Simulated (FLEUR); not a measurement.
# TlCl (Pm-3m) in FLEUR: notebook

Aim: see how the results for TlCl move with the level of theory and the settings. Levels: PBEsol, LDA. Tasks: equation of state, band structure.

Everything below comes from runs of FLEUR MaX-R8.1 (later development tree). Logs are shortened: lines on timing, memory, paths and dates and some standing lists are left out, and cuts for length are marked.

### 1 The structure

The structure is cubic, space group Pm-3m (No. 221). Conventional cell: a = 3.834 Å, b = 3.834 Å, c = 3.834 Å, α = 90.00°, β = 90.00°, γ = 90.00°. Tl (site symmetry m-3m) is surrounded by 8 Cl at 3.32 Å. Cl (site symmetry m-3m) is surrounded by 8 Tl at 3.32 Å.

### 2 Equation of state, PBEsol, 26.49 Å³/atom (volume scaled by 0.94)

inp.xml

```xml
<?xml version="1.0" encoding="UTF-8" standalone="no"?>
<fleurInput fleurInputVersion="0.39">
   <comment>
      TlCl                                                                                                
   </comment>
   <calculationSetup>
      <cutoffs Kmax="4.1" Gmax="12.7" GmaxXC="12.7" numbands="0"/>
      <scfLoop itmax="60" minDistance="0.00001" maxIterBroyd="15" imix="Anderson" alpha="0.05" precondParam="0.0" spinf="2.0" sdNocoIR="T"/>
      <coreElectrons ctail="T" frcor="F" kcrel="0" coretail_lmax="0"/>
      <xcFunctional name="PBEs" relativisticCorrections="F"/>
      <magnetism jspins="1"/>
      <soc l_soc="F" theta="0.0" phi="0.0" spav="F"/>
      <expertModes spex="0" secvar="F"/>
      <geometryOptimization l_f="F" forcealpha="1.0" forcemix="BFGS" epsdisp="0.00001" epsforce="0.00001"/>
      <ldaU l_linMix="F" mixParam="0.05" spinf="1.0"/>
   </calculationSetup>
   <cell>
      <bzIntegration valenceElectrons="26.0" mode="hist" fermiSmearingEnergy="0.00183747">
         <kPointListSelection listName="default-1"/>
         <!-- k-points included here -->
         <xi:include xmlns:xi="http://www.w3.org/2001/XInclude" href="kpts.xml"> </xi:include>
      </bzIntegration>
      <!-- symmetry operations included here -->
      <xi:include xmlns:xi="http://www.w3.org/2001/XInclude" href="sym.xml"> </xi:include>
      <bulkLattice scale="0.9795861087">
         <bravaisMatrix>
            <row-1>    7.2452099617163999     0.0000000000000000     0.0000000000000000</row-1>
            <row-2>    0.0000000000000000     7.2452099617163999     0.0000000000000000</row-2>
            <row-3>    0.0000000000000000     0.0000000000000000     7.2452099617163999</row-3>
         </bravaisMatrix>
      </bulkLattice>
   </cell>
   <atomSpecies>
      <species name="Thallium (Tl)" element="Tl" atomicNumber="81">
         <mtSphere radius="2.66" gridPoints="879" logIncrement="0.015"/>
         <atomicCutoffs lmax="10" lnonsphr="10"/>
         <electronConfig flipSpins="F">
            <coreConfig>(1s1/2) (2s1/2) (2p1/2) (2p3/2) (3s1/2) (3p1/2) (3p3/2) (4s1/2) (3d3/2) (3d5/2) (4p1/2) (4p3/2) (4d3/2) (4d5/2) (4f5/2) (4f7/2) (5s1/2)</coreConfig>
            <valenceConfig>(5p1/2) (5p3/2) (6s1/2) (5d3/2) (5d5/2) (6p1/2) (6p3/2)</valenceConfig>
            <stateOccupation state="(6p1/2)" spinUp="0.166667" spinDown="0.166667"/>
            <stateOccupation state="(6p3/2)" spinUp="0.333333" spinDown="0.333333"/>
         </electronConfig>
         <energyParameters s="6" p="6" d="5" f="5"/>
         <lo type="SCLO" l="1" n="5" eDeriv="0"/>
         <lo type="SCLO" l="1" n="5" eDeriv="1"/>
         <lo type="SCLO" l="0" n="6" eDeriv="2"/>
         <lo type="SCLO" l="2" n="5" eDeriv="2"/>
         <lo type="SCLO" l="3" n="5" eDeriv="2"/>
      </species>
      <species name="Chlorine (Cl)" element="Cl" atomicNumber="17">
         <mtSphere radius="2.66" gridPoints="879" logIncrement="0.014"/>
         <atomicCutoffs lmax="10" lnonsphr="10"/>
         <electronConfig flipSpins="F">
            <coreConfig>(1s1/2) (2s1/2) (2p1/2) (2p3/2)</coreConfig>
            <valenceConfig>(3s1/2) (3p1/2) (3p3/2)</valenceConfig>
            <stateOccupation state="(3p1/2)" spinUp="0.833333" spinDown="0.833333"/>
            <stateOccupation state="(3p3/2)" spinUp="1.666667" spinDown="1.666667"/>
         </electronConfig>
         <energyParameters s="3" p="3" d="3" f="4"/>
         <lo type="SCLO" l="0" n="3" eDeriv="2"/>
         <lo type="SCLO" l="1" n="3" eDeriv="2"/>
         <lo type="SCLO" l="2" n="3" eDeriv="2"/>
         <lo type="SCLO" l="3" n="4" eDeriv="2"/>
      </species>
   </atomSpecies>
   <atomGroups>
      <atomGroup species="Thallium (Tl)">
         <relPos label="                   1">.0000000000 .0000000000 .0000000000</relPos>
         <force calculate="T" relaxXYZ="TTT"/>
      </atomGroup>
      <atomGroup species="Chlorine (Cl)">
         <relPos label="                   2">1.000/2.000 1.000/2.000 1.000/2.000</relPos>
         <force calculate="T" relaxXYZ="TTT"/>
      </atomGroup>
   </atomGroups>
   <output dos="F" band="F" slice="F">
      <checks vchk="F" cdinf="F"/>
      <bandDOS minEnergy="-.5*Htr" maxEnergy="0.5*Htr" sigma="0.015" storeEVData="T"/>
      <vacuumDOS vacdos="F" integ="F" star="F" nstars="0" locx1="0.0" locy1="0.0" locx2="0.0" locy2="0.0" nstm="0" tworkf="0.0"/>
      <unfoldingBand unfoldBand="F" supercellX="1" supercellY="1" supercellZ="1"/>
      <plotting iplot="0" polar="F">
         <plot TwoD="T" vec1="  1.0  0.0  0.0" vec2="  0.0  1.0  0.0" vec3="  0.0  0.0  1.0" zero="  0.0  0.0  0.0" file="plot"/>
      </plotting>
      <chargeDensitySlicing numkpt="0" minEigenval="0.0" maxEigenval="0.0" nnne="0" pallst="F"/>
      <specialOutput eonly="F"/>
      <moessbauerParams electricFieldGradient="T" isomerShift="T" coreHyperfine="T" valenceHyperfine="T"/>
      <magneticCircularDichroism mcd="F" energyLo="-10.0" energyUp="0.0"/>
   </output>
  <!-- We include the file relax.xml here to enable relaxations (see documentation) -->
  <xi:include xmlns:xi="http://www.w3.org/2001/XInclude" href="relax.xml"> <xi:fallback/> </xi:include>
</fleurInput>
```

Potentials or basis: all-electron, FLAPW.

Started as:

```bash
$ inpgen -f crystal.txt -profile fastHighL
$ # inp.xml edited to the form shown
$ fleur_MPI
```

The log of the run:

```text
Welcome to FLEUR        (www.flapw.de)
      MaX-Release 8.1          (www.max-centre.eu)

 ========== k-point set info ==========
 Selected k-point list: default-1
 k-point list type: mesh
 7 x 7 x 7
 Number of k points: 20

 ------------Calculation Setup---------------------------
 Number of MPI-tasks      :            1
 Number of PE/node        :            1
 Number of OMP-threads    :            1
 Most efficient MPI parallelization for:
           1           2           4           5          10          20
 Additional eigenvalue parallelization possible
 Number of basis functions:          507
 Approximate size of matrices (H+S) per k-point:         0.004 GB
 --------------------------------------------------------
 Iteration:     1   Distance:       8.92511801 me/bohr^3
 Iteration:     2   Distance:       8.19445234 me/bohr^3
 Iteration:     3   Distance:       4.19551562 me/bohr^3
 Iteration:     4   Distance:       2.38215840 me/bohr^3
 Iteration:     5   Distance:       0.77256339 me/bohr^3
 Iteration:     6   Distance:       0.22087954 me/bohr^3
 Iteration:     7   Distance:       0.19925511 me/bohr^3
 Iteration:     8   Distance:       0.02338241 me/bohr^3
 Iteration:     9   Distance:       0.01309356 me/bohr^3
 Iteration:    10   Distance:       0.00334363 me/bohr^3
 Iteration:    11   Distance:       0.00043127 me/bohr^3
 Iteration:    12   Distance:       0.00040684 me/bohr^3
 Iteration:    13   Distance:       0.00008238 me/bohr^3
 Iteration:    14   Distance:       0.00001205 me/bohr^3
 Iteration:    15   Distance:       0.00001177 me/bohr^3
 Iteration:    16   Distance:       0.00001003 me/bohr^3
 Iteration:    17   Distance:       0.00000193 me/bohr^3

 ********************************************************************
 Run finished successfully
 Stop message:
   all done
 ********************************************************************
```

It took 29 s on 1 thread of Intel Xeon 6975P-C (Granite Rapids), shared host; peak memory 0.07 GiB.

Results:

```yaml
Free_energy: -564471.9816 eV
Band_gap_on_the_k_mesh: 2.34 eV, direct
Valence_electrons_inside_the_program's_atomic_spheres: Tl 17.17; Cl 6.60 (radii Tl 2.66, Cl 2.66 bohr)
```

Caveat: spin-orbit coupling is left out, which as a rule narrows the gap of such compounds by several tenths of an eV; an odd mesh through Γ misses points on the zone boundary, where band edges often lie.

### 3 Equation of state, PBEsol, 27.05 Å³/atom (volume scaled by 0.96)

Edit inp.xml of step 2 so:

```diff
@@ -24,3 +24,3 @@
       <xi:include xmlns:xi="http://www.w3.org/2001/XInclude" href="sym.xml"> </xi:include>
-      <bulkLattice scale="0.9795861087">
+      <bulkLattice scale="0.9864848297">
          <bravaisMatrix>
```

Potentials or basis: all-electron, FLAPW.

Started as:

```bash
$ inpgen -f crystal.txt -profile fastHighL
$ # inp.xml edited to the form shown
$ fleur_MPI
```

Run time: 29 s. Hardware: 1 thread of Intel Xeon 6975P-C (Granite Rapids), shared host; peak memory 0.07 GiB.

Results (log left out):

- Free energy: -564471.9816 eV
- Band gap on the k mesh: 2.37 eV, direct
- Valence electrons inside the program's atomic spheres: Tl 17.17; Cl 6.59 (radii Tl 2.66, Cl 2.66 bohr)

Caveat: spin-orbit coupling is left out, which as a rule narrows the gap of such compounds by several tenths of an eV; an odd mesh through Γ misses points on the zone boundary, where band edges often lie.

### 4 Equation of state, PBEsol, 27.62 Å³/atom (volume scaled by 0.98)

Edit inp.xml of step 3 so:

```diff
@@ -24,3 +24,3 @@
       <xi:include xmlns:xi="http://www.w3.org/2001/XInclude" href="sym.xml"> </xi:include>
-      <bulkLattice scale="0.9864848297">
+      <bulkLattice scale="0.9932883884">
          <bravaisMatrix>
```

Started as:

```bash
$ inpgen -f crystal.txt -profile fastHighL
$ # inp.xml edited to the form shown
$ fleur_MPI
```

Wall time 32 s (1 thread of Intel Xeon 6975P-C (Granite Rapids), shared host); peak memory 0.07 GiB.

The run converged. Its results:

| Item | Value |
| --- | --- |
| Free energy | -564471.9775 eV |
| Band gap on the k mesh | 2.39 eV, direct |
| Valence electrons inside the program's atomic spheres | Tl 17.16; Cl 6.59 (radii Tl 2.66, Cl 2.66 bohr) |

Caveat: spin-orbit coupling is left out, which as a rule narrows the gap of such compounds by several tenths of an eV; an odd mesh through Γ misses points on the zone boundary, where band edges often lie.

### 5 Equation of state, PBEsol, 28.18 Å³/atom

Edit inp.xml of step 4 so:

```diff
@@ -24,3 +24,3 @@
       <xi:include xmlns:xi="http://www.w3.org/2001/XInclude" href="sym.xml"> </xi:include>
-      <bulkLattice scale="0.9932883884">
+      <bulkLattice scale="1.0000000000">
          <bravaisMatrix>
```

Started as:

```bash
$ inpgen -f crystal.txt -profile fastHighL
$ # inp.xml edited to the form shown
$ fleur_MPI
```

Wall time 29 s (1 thread of Intel Xeon 6975P-C (Granite Rapids), shared host); peak memory 0.07 GiB.

Results (log left out):

```yaml
Free_energy: -564471.9698 eV
Band_gap_on_the_k_mesh: 2.42 eV, direct
Valence_electrons_inside_the_program's_atomic_spheres: Tl 17.15; Cl 6.58 (radii Tl 2.66, Cl 2.66 bohr)
```

Caveat: spin-orbit coupling is left out, which as a rule narrows the gap of such compounds by several tenths of an eV; an odd mesh through Γ misses points on the zone boundary, where band edges often lie.

### 6 Equation of state, PBEsol, 28.74 Å³/atom (volume scaled by 1.02)

Edit inp.xml of step 5 so:

```diff
@@ -24,3 +24,3 @@
       <xi:include xmlns:xi="http://www.w3.org/2001/XInclude" href="sym.xml"> </xi:include>
-      <bulkLattice scale="1.0000000000">
+      <bulkLattice scale="1.0066227096">
          <bravaisMatrix>
```

Potentials or basis: all-electron, FLAPW.

Started as:

```bash
$ inpgen -f crystal.txt -profile fastHighL
$ # inp.xml edited to the form shown
$ fleur_MPI
```

Run time: 32 s. Hardware: 1 thread of Intel Xeon 6975P-C (Granite Rapids), shared host; peak memory 0.07 GiB.

The run converged. Its results:

- Free energy: -564471.9589 eV
- Band gap on the k mesh: 2.45 eV, direct
- Valence electrons inside the program's atomic spheres: Tl 17.15; Cl 6.57 (radii Tl 2.66, Cl 2.66 bohr)

Caveat: spin-orbit coupling is left out, which as a rule narrows the gap of such compounds by several tenths of an eV; an odd mesh through Γ misses points on the zone boundary, where band edges often lie.

### 7 Equation of state, PBEsol, 29.31 Å³/atom (volume scaled by 1.04)

Edit inp.xml of step 6 so:

```diff
@@ -24,3 +24,3 @@
       <xi:include xmlns:xi="http://www.w3.org/2001/XInclude" href="sym.xml"> </xi:include>
-      <bulkLattice scale="1.0066227096">
+      <bulkLattice scale="1.0131594038">
          <bravaisMatrix>
```

Started as:

```bash
$ inpgen -f crystal.txt -profile fastHighL
$ # inp.xml edited to the form shown
$ fleur_MPI
```

Wall time 31 s (1 thread of Intel Xeon 6975P-C (Granite Rapids), shared host); peak memory 0.07 GiB.

It converged, with:

```yaml
Free_energy: -564471.9451 eV
Band_gap_on_the_k_mesh: 2.47 eV, direct
Valence_electrons_inside_the_program's_atomic_spheres: Tl 17.14; Cl 6.57 (radii Tl 2.66, Cl 2.66 bohr)
```

Caveat: spin-orbit coupling is left out, which as a rule narrows the gap of such compounds by several tenths of an eV; an odd mesh through Γ misses points on the zone boundary, where band edges often lie.

### 8 Equation of state, PBEsol, 29.87 Å³/atom (volume scaled by 1.06)

Edit inp.xml of step 7 so:

```diff
@@ -24,3 +24,3 @@
       <xi:include xmlns:xi="http://www.w3.org/2001/XInclude" href="sym.xml"> </xi:include>
-      <bulkLattice scale="1.0131594038">
+      <bulkLattice scale="1.0196128224">
          <bravaisMatrix>
```

Started as:

```bash
$ inpgen -f crystal.txt -profile fastHighL
$ # inp.xml edited to the form shown
$ fleur_MPI
```

Wall time 29 s (1 thread of Intel Xeon 6975P-C (Granite Rapids), shared host); peak memory 0.07 GiB.

It converged, with:

```
Free energy                                           : -564471.9288 eV
Band gap on the k mesh                                : 2.49 eV, direct
Valence electrons inside the program's atomic spheres : Tl 17.13; Cl 6.56 (radii Tl 2.66, Cl 2.66 bohr)
```

Caveat: spin-orbit coupling is left out, which as a rule narrows the gap of such compounds by several tenths of an eV; an odd mesh through Γ misses points on the zone boundary, where band edges often lie.

### 9 Equation of state, PBEsol

Potentials or basis: all-electron, FLAPW.

This step only gathers the single runs of the series.

What came out:

```yaml
Equilibrium_volume: 26.77 Å³/atom
Bulk_modulus: 30 GPa
Pressure_derivative_of_the_bulk_modulus: 5.1
```

Energy against volume, from the lowest point:
```
volume (Å³/atom)  energy (meV/atom)
          26.488               0.02
          27.052               0.00
          27.615               2.05
          28.179               5.93
          28.743              11.39
          29.306              18.29
          29.870              26.41
```

(Part 1 of 2 ends here.)
